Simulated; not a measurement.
**What DFT gives for Sr2CdPt2**

```yaml
crystal:
  lattice:
    - [-2.30897, 3.00552, 4.65248]
    - [4.61794, 0.00000, 0.00000]
    - [2.30897, 3.00552, -4.65248]
  atoms:
    - { symbol: Pt, position: [0.73034, 0.50000, 0.73034] }
    - { symbol: Pt, position: [0.26966, 0.50000, 0.26966] }
    - { symbol: Cd, position: [0.00000, 0.00000, 0.00000] }
    - { symbol: Sr, position: [0.69995, 0.19995, 0.30005] }
    - { symbol: Sr, position: [0.30005, 0.80005, 0.69995] }
```

Single point with PBE, no spin polarisation. Cutoff 420 eV, PAW datasets, 6×6×6 Γ-centred k mesh, gaussian filling (width 0.0388 eV).

Where is the largest force?

The largest is on Pt1 (and as large on other atoms): 0.13 eV/Å, components (0.00, -0.13, 0.00). It makes 0° with the line to a nearest neighbour, Pt2 at 2.77 Å, pointing towards it.

What does the stress say?

The pressure is -0.9 GPa (compression positive), so with the atoms held at these fractions the cell would first shrink.

What happens at the Fermi level?

It is a metal, with about 2.2 states/eV a cell as the mean within 0.25 eV of the Fermi level.

What is the formation energy?

-0.74 eV an atom against the elements' usual phases (free molecules for gases, crystals otherwise, with no correction for O₂ or N₂), so it is bound against them; other compounds may still compete. Relaxing would lower it.

Give the Bader charges.

Bader charges in e: Sr +1.29, Cd -0.06, Pt -1.26. In the mean Sr gives up most and Pt takes most.

Origin: a database entry at a rescaled volume.

Run time: the run behind this (5 atoms in its input) took 69 s (wall time) on one thread (processor not recorded). The program was a development build.
